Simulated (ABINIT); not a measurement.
# TiSe2 (P-3m1) in ABINIT: further runs

The runs below take TiSe2 through single point, with PBE.

The COD entry that gives the cell may itself be a prediction, so a difference from it is no test against experiment.

Everything below comes from runs of ABINIT 10.8.3 (patched build). Logs are shortened: lines on timing, memory, paths and dates and some standing lists are left out, and cuts for length are marked. The log counts tension as positive stress, the text compression.

### 1 Starting point

Symmetry: P-3m1, No. 164, trigonal system. The conventional cell has a = 3.536 Å, b = 3.536 Å, c = 6.004 Å, α = 90.00°, β = 90.00°, γ = 120.00°. Around Se (site symmetry 3m) lie 3 Ti at 2.55 Å. Around Ti (site symmetry -3m) lie 6 Se at 2.55 Å.

### 2 Single point, PBE

The input, run.abi:

```
# Pseudopotentials
pp_dirpath "./"
pseudos "Se_ONCV_PBE-1.2.upf, Ti_ONCV_PBE-1.2.upf"

# Structure
acell 3*1.0
rprim
     6.6820715767     0.0000000000     0.0000000000
    -3.3410357883     5.7868437353     0.0000000000
     0.0000000000     0.0000000000    11.3459156523
ntypat 2
znucl 34 22
natom 3
typat 1 1 2
xred
     0.6666666667     0.3333333333     0.7448000000
     0.3333333333     0.6666666667     0.2552000000
     0.0000000000     0.0000000000     0.0000000000

# Plane-wave basis
ecut 39.0

# k points
kptopt 1
ngkpt 7 7 4
nshiftk 1
shiftk 0.0 0.0 0.0

# Exchange and correlation
ixc 11

# Bands and occupations
nband 16
occopt 3
tsmear 0.05 eV

# SCF cycle
nstep 100
tolvrs 1.0e-10

# Output
iomode 3
prtwf 0
prtden 0
prteig 0
prtebands 0
enunit 1
```

Potentials or basis: SG15 NC PBE v1.2.

Launch:

```bash
$ abinit run.abi > log 2>&1
```

run.abo:

```text
.Version 10.8.3 of ABINIT
 Symmetries : space group P-3 m 1 (#164); Bravais hP (primitive hexag.)
================================================================================
 Values of the parameters that define the memory need of the present run
     intxc =       0    ionmov =       0      iscf =       7    lmnmax =       6
     lnmax =       6     mgfft =      64  mpssoang =       3    mqgrid =    3190
     natom =       3  nloc_mem =       1    nspden =       1   nspinor =       1
    nsppol =       1      nsym =      12    n1xccc =       0    ntypat =       2
    occopt =       3   xclevel =       2
       mpw =        5126          nfft =      102400          nkpt =          28
================================================================================
================================================================================

--------------------------------------------------------------------------------
------------- Echo of variables that govern the present computation ------------
--------------------------------------------------------------------------------
 -outvars: echo values of preprocessed input variables --------
            acell      1.0000000000E+00  1.0000000000E+00  1.0000000000E+00 Bohr
              amu      7.89600000E+01  4.78800000E+01
             ecut      3.90000000E+01 Hartree
           enunit           1
              ixc          11
         kptrlatt        7    0    0      0    7    0      0    0    4
          kptrlen      4.53836626E+01
            natom           3
            nband          16
            ngfft          40      40      64
             nkpt          28
            nstep         100
             nsym          12
           ntypat           2
           occopt           3
           prtden           0
        prtebands           0
           prteig           0
            prtwf           0
            rprim      6.6820715767E+00  0.0000000000E+00  0.0000000000E+00
                      -3.3410357883E+00  5.7868437353E+00  0.0000000000E+00
                       0.0000000000E+00  0.0000000000E+00  1.1345915652E+01
          spgroup         164
           tolvrs      1.00000000E-10
           tsmear      1.83746611E-03 Hartree
            typat      1  1  2
           xangst      1.7679999988E+00  1.0207552752E+00  4.4717791970E+00
                       1.7639177287E-11  2.0415105505E+00  1.5322207990E+00
                       0.0000000000E+00  0.0000000000E+00  0.0000000000E+00
            xcart      3.3410357884E+00  1.9289479118E+00  8.4504379778E+00
                       3.3333214158E-11  3.8578958235E+00  2.8954776745E+00
                       0.0000000000E+00  0.0000000000E+00  0.0000000000E+00
             xred      6.6666666667E-01  3.3333333333E-01  7.4480000000E-01
                       3.3333333333E-01  6.6666666667E-01  2.5520000000E-01
                       0.0000000000E+00  0.0000000000E+00  0.0000000000E+00
            znucl       34.00000   22.00000

================================================================================

 chkinp: Checking input parameters for consistency.

================================================================================
== DATASET  1 ==================================================================

--- !DatasetInfo
iteration_state: {dtset: 1, }
dimensions: {natom: 3, nkpt: 28, mband: 16, nsppol: 1, nspinor: 1, nspden: 1, mpw: 5126, }
cutoff_energies: {ecut:  39.0, pawecutdg:  -1.0, }
electrons: {nelect:   2.40000000E+01, charge:   0.00000000E+00, occopt:   3.00000000E+00, tsmear:   1.83746611E-03, }
meta: {optdriver: 0, ionmov: 0, optcell: 0, iscf: 7, paral_kgb: 0, }
...

 Exchange-correlation functional for the present dataset will be:
  GGA: Perdew-Burke-Ernzerhof functional - ixc=11
  J.P.Perdew, K.Burke, M.Ernzerhof, PRL 77, 3865 (1996)

 Real(R)+Recip(G) space primitive vectors, cartesian coordinates (Bohr,Bohr^-1):
 R(1)=  6.6820716  0.0000000  0.0000000  G(1)=  0.1496542  0.0864029  0.0000000
 R(2)= -3.3410358  5.7868437  0.0000000  G(2)=  0.0000000  0.1728058  0.0000000
 R(3)=  0.0000000  0.0000000 11.3459157  G(3)=  0.0000000  0.0000000  0.0881374
 Unit cell volume ucvol=  4.3872505E+02 bohr^3
 Angles (23,13,12)=  9.00000000E+01  9.00000000E+01  1.20000000E+02 degrees

 getcut: wavevector=  0.0000  0.0000  0.0000  ngfft=  40  40  64
         ecut(hartree)=     39.000   => boxcut(ratio)=   2.00652

--- Pseudopotential description ------------------------------------------------
- pspini: atom type   1  psp file is ./Se_ONCV_PBE-1.2.upf
12 -101130 2 -1 602                           pspcod,pspxc,lmax,lloc,mmax
     nproj     2     2     2

- pspini: atom type   2  psp file is ./Ti_ONCV_PBE-1.2.upf
12 -101130 2 -1 602                           pspcod,pspxc,lmax,lloc,mmax
     nproj     2     2     2

   7.44849745E+02                                ecore*ucvol(ha*bohr**3)
--------------------------------------------------------------------------------

================================================================================

--- !BeginCycle
iteration_state: {dtset: 1, }
solver: {iscf: 7, nstep: 100, nline: 4, wfoptalg: 0, }
tolerances: {tolvrs: 1.00E-10, }
...

     iter   Etot(hartree)      deltaE(h)  residm     vres2
 ETOT  1  -76.558465406405    -7.656E+01 7.043E-02 4.737E+02
 ETOT  2  -73.643865243162     2.915E+00 1.716E-02 2.906E+04
 ETOT  3  -76.708086735522    -3.064E+00 4.449E-03 1.575E+02
 ETOT  4  -76.721467364801    -1.338E-02 4.580E-03 4.196E+01
 ETOT  5  -76.724193363897    -2.726E-03 3.669E-04 9.600E-01
 ETOT  6  -76.724287428080    -9.406E-05 7.927E-04 6.559E-01
 ETOT  7  -76.724338457881    -5.103E-05 1.224E-04 1.114E-03
 ETOT  8  -76.724338738933    -2.811E-07 4.379E-04 7.366E-04
 ETOT  9  -76.724338784477    -4.554E-08 1.042E-04 6.951E-05
 ETOT 10  -76.724338790400    -5.923E-09 3.562E-04 5.719E-06
 ETOT 11  -76.724338791187    -7.869E-10 1.081E-04 7.086E-08
 ETOT 12  -76.724338791200    -1.319E-11 2.679E-04 9.017E-10
 ETOT 13  -76.724338791205    -4.789E-12 1.339E-04 1.408E-10
 ETOT 14  -76.724338791203     2.458E-12 1.894E-04 5.472E-12

 At SCF step   14       vres2   =  5.47E-12 < tolvrs=  1.00E-10 =>converged.

 Cartesian components of stress tensor (hartree/bohr^3)
  sigma(1 1)= -3.30961711E-05  sigma(3 2)=  0.00000000E+00
  sigma(2 2)= -3.30961710E-05  sigma(3 1)=  0.00000000E+00
  sigma(3 3)= -8.57551842E-05  sigma(2 1)= -3.31500424E-14

--- !ResultsGS
iteration_state: {dtset: 1, }
comment   : Summary of ground state results
lattice_vectors:
- [  6.6820716,   0.0000000,   0.0000000, ]
- [ -3.3410358,   5.7868437,   0.0000000, ]
- [  0.0000000,   0.0000000,  11.3459157, ]
lattice_lengths: [   6.68207,    6.68207,   11.34592, ]
lattice_angles: [ 90.000,  90.000, 120.000, ] # degrees, (23, 13, 12)
lattice_volume:   4.3872505E+02
convergence: {deltae:  2.458E-12, res2:  5.472E-12, residm:  1.894E-04, diffor: null, }
etotal    :  -7.67243388E+01
entropy   :   0.00000000E+00
fermie    :   2.22391277E-01
cartesian_stress_tensor: # hartree/bohr^3
- [ -3.30961711E-05,  -3.31500424E-14,   0.00000000E+00, ]
- [ -3.31500424E-14,  -3.30961710E-05,   0.00000000E+00, ]
- [  0.00000000E+00,   0.00000000E+00,  -8.57551842E-05, ]
pressure_GPa:   1.4902E+00
xred      :
- [  6.6667E-01,   3.3333E-01,   7.4480E-01, Se]
- [  3.3333E-01,   6.6667E-01,   2.5520E-01, Se]
- [  0.0000E+00,   0.0000E+00,   0.0000E+00, Ti]
cartesian_forces: # hartree/bohr
- [  1.36630536E-28,   7.14921187E-30,  -1.91764416E-03, ]
- [ -1.37889804E-28,   5.51337526E-29,   1.91764416E-03, ]
- [  1.25926761E-30,  -6.22829644E-29,  -0.00000000E+00, ]
force_length_stats: {min:   6.22956934E-29, max:   1.91764416E-03, mean:   1.27842944E-03, }
...

 Integrated electronic density in atomic spheres:
 ------------------------------------------------
 Atom  Sphere_radius  Integrated_density
    1        2.00000          3.27968271
    2        2.00000          3.27968271
    3        2.00000          9.44676037
================================================================================

 ----iterations are completed or convergence reached----

 Mean square residual over all n,k,spin=   10.853E-07; max=  18.941E-05
 reduced coordinates (array xred) for    3 atoms
       0.666666666667      0.333333333333      0.744800000000
       0.333333333333      0.666666666667      0.255200000000
       0.000000000000      0.000000000000      0.000000000000
 rms dE/dt=  1.0257E-02; max dE/dt=  2.1757E-02; dE/dt below (all hartree)
    1      -0.000000000000      0.000000000000      0.021757428864
    2       0.000000000000     -0.000000000000     -0.021757428864
    3       0.000000000000      0.000000000000      0.000000000000

 cartesian coordinates (angstrom) at end:
    1      1.76799999881555     1.02075527523336     4.47177919698477
    2      0.00000000001764     2.04151055046672     1.53222079896685
    3      0.00000000000000     0.00000000000000     0.00000000000000

 cartesian forces (hartree/bohr) at end:
    1      0.00000000000000     0.00000000000000    -0.00191764415767
    2     -0.00000000000000     0.00000000000000     0.00191764415767
    3      0.00000000000000    -0.00000000000000    -0.00000000000000
 frms,max,avg= 9.0398613E-04 1.9176442E-03   0.000E+00  0.000E+00  0.000E+00 h/b

 cartesian forces (eV/Angstrom) at end:
    1      0.00000000000000     0.00000000000000    -0.09860922733794
    2     -0.00000000000000     0.00000000000000     0.09860922733794
    3      0.00000000000000    -0.00000000000000    -0.00000000000000
 frms,max,avg= 4.6484836E-02 9.8609227E-02   0.000E+00  0.000E+00  0.000E+00 e/A
 length scales=  1.000000000000  1.000000000000  1.000000000000 bohr
              =  0.529177210544  0.529177210544  0.529177210544 angstroms
 Fermi (or HOMO) energy (eV) =   6.05157   Average Vxc (eV)=  -9.78785
 Eigenvalues (   eV  ) for nkpt=  28  k points:
 kpt#   1, nband= 16, wtk=  0.00510, kpt=  0.0000  0.0000  0.0000 (reduced coord)
 -51.58610  -27.80026  -27.79251  -27.79251   -7.93747   -6.50825    0.67687    3.72409
   3.72409    6.21520    6.50496    6.50496    6.50706    6.50706    6.69525    9.36354
 prteigrs : prtvol=0 or 1, do not print more k-points.

--- !EnergyTerms
iteration_state     : {dtset: 1, }
comment             : Components of total free energy in Hartree
kinetic             :  2.81435685915119E+01
hartree             :  2.31163088435317E+01
xc                  : -1.13047097643226E+01
Ewald energy        : -4.92603648007054E+01
psp_core            :  1.69775979376408E+00
local_psp           : -6.74103306948770E+01
non_local_psp       : -1.70624005594638E+00
internal            : -7.67240080870436E+01
'-kT*entropy'       : -3.30704158926101E-04
total_energy        : -7.67243387912025E+01
total_energy_eV     : -2.08777561731491E+03
band_energy         : -9.44486027533848E+00
...

 Cartesian components of stress tensor (hartree/bohr^3)
  sigma(1 1)= -3.30961711E-05  sigma(3 2)=  0.00000000E+00
  sigma(2 2)= -3.30961710E-05  sigma(3 1)=  0.00000000E+00
  sigma(3 3)= -8.57551842E-05  sigma(2 1)= -3.31500424E-14

-Cartesian components of stress tensor (GPa)         [Pressure=  1.4902E+00 GPa]
- sigma(1 1)= -9.73722971E-01  sigma(3 2)=  0.00000000E+00
- sigma(2 2)= -9.73722970E-01  sigma(3 1)=  0.00000000E+00
- sigma(3 3)= -2.52300463E+00  sigma(2 1)= -9.75307918E-10

== END DATASET(S) ==============================================================
================================================================================

 -outvars: echo values of variables after computation  --------
            acell      1.0000000000E+00  1.0000000000E+00  1.0000000000E+00 Bohr
           etotal     -7.6724338791E+01
            fcart      1.3663053598E-28  7.1492118681E-30 -1.9176441577E-03
                      -1.3788980359E-28  5.5133752553E-29  1.9176441577E-03
                       1.2592676127E-30 -6.2282964421E-29 -0.0000000000E+00
            rprim      6.6820715767E+00  0.0000000000E+00  0.0000000000E+00
                      -3.3410357883E+00  5.7868437353E+00  0.0000000000E+00
                       0.0000000000E+00  0.0000000000E+00  1.1345915652E+01
           strten     -3.3096171076E-05 -3.3096171039E-05 -8.5755184190E-05
                       0.0000000000E+00  0.0000000000E+00 -3.3150042356E-14
           xangst      1.7679999988E+00  1.0207552752E+00  4.4717791970E+00
                       1.7639177287E-11  2.0415105505E+00  1.5322207990E+00
                       0.0000000000E+00  0.0000000000E+00  0.0000000000E+00
             xred      6.6666666667E-01  3.3333333333E-01  7.4480000000E-01
                       3.3333333333E-01  6.6666666667E-01  2.5520000000E-01
                       0.0000000000E+00  0.0000000000E+00  0.0000000000E+00
 Calculation completed.
```

Run time: 95 s. Hardware: 1 thread of Arm Neoverse V1, shared host; peak memory 0.11 GiB.

Results:

- Free energy: -2087.7756 eV
- Pressure: 1.5 GPa
- Largest force: 0.099 eV/Å
- Band gap on the k mesh: none (metal or under the smearing width)
- Valence electrons inside the program's atomic spheres: Se 3.28; Ti 9.45

Forces in eV/Å, atoms in the order of the input:
```
Se   0.000  0.000 -0.099
Se   0.000  0.000  0.099
Ti   0.000  0.000  0.000
```

Levels at points of the mesh, in eV from the Fermi level:
| k point | band 9 | band 10 | band 11 | band 12 | band 13 | band 14 | band 15 | band 16 |
| --- | --- | --- | --- | --- | --- | --- | --- | --- |
| (0.00, 0.00, 0.00) | -2.33 | 0.16 | 0.45 | 0.45 | 0.46 | 0.46 | 0.64 | 3.31 |
| (0.00, 0.00, 0.50) | -2.27 | -2.27 | 0.23 | 0.23 | 0.44 | 0.44 | 1.22 | 3.64 |

Caveat: this functional lacks dispersion, which binds the layers, so the pressure and a relaxed spacing across them are unreliable.

### 3 Single point, PBE

The input, run.abi:

```
# Pseudopotentials
pp_dirpath "./"
pseudos "Se.GGA_PBE-JTH.xml, Ti.GGA_PBE-JTH.xml"

# Structure
acell 3*1.0 Angstrom
rprim
     3.5360000000     0.0000000000     0.0000000000
    -1.7680000000     3.0622658278     0.0000000000
     0.0000000000     0.0000000000     6.0040000000
ntypat 2
znucl 34 22
natom 3
typat 1 1 2
xred
     0.6666666667     0.3333333333     0.7448000000
     0.3333333333     0.6666666667     0.2552000000
     0.0000000000     0.0000000000     0.0000000000

# Plane-wave basis
ecut 408.170794 eV
pawecutdg 30.0

# k points
kptopt 1
ngkpt 5 5 3
nshiftk 1
shiftk 0.0 0.0 0.0

# Exchange and correlation
ixc 11

# Bands and occupations
nband 16
occopt 3
tsmear 0.05 eV

# SCF cycle
nstep 100
tolvrs 1.0e-9

# Output
iomode 3
prtwf 0
prtden 0
prteig 0
prtebands 0
enunit 2
prtvol 2
```

Potentials or basis: JTH PAW PBE v2.0.

Launch:

```bash
$ abinit run.abi > log 2>&1
```

Run time: 13 s. Hardware: 1 thread of Arm Neoverse V1, shared host; peak memory 0.11 GiB.

The run converged. Its results:

| Item | Value |
| --- | --- |
| Free energy | -2120.5456 eV |
| Pressure | 1.4 GPa |
| Largest force | 0.144 eV/Å |
| Band gap on the k mesh | none (metal or under the smearing width) |
| Valence electrons inside the program's atomic spheres | Se 3.98; Ti 10.12 |

Forces in eV/Å, atoms in the order of the input:
```
Se   0.000  0.000 -0.144
Se   0.000  0.000  0.144
Ti   0.000  0.000  0.000
```

Stress tensor (GPa, compression positive):
```
0.72 0.00 0.00
0.00 0.72 0.00
0.00 0.00 2.89
```

Levels at points of the mesh, in eV from the Fermi level:
```csv
k point,band 10,band 11,band 12,band 13,band 14,band 15
"(0.00, 0.00, 0.00)",0.14,0.42,0.42,0.45,0.45,0.63
```

Caveat: the k mesh is coarse (spacing up to 0.41 Å⁻¹), so the values aren't converged; this functional lacks dispersion, which binds the layers, so the pressure and a relaxed spacing across them are unreliable.
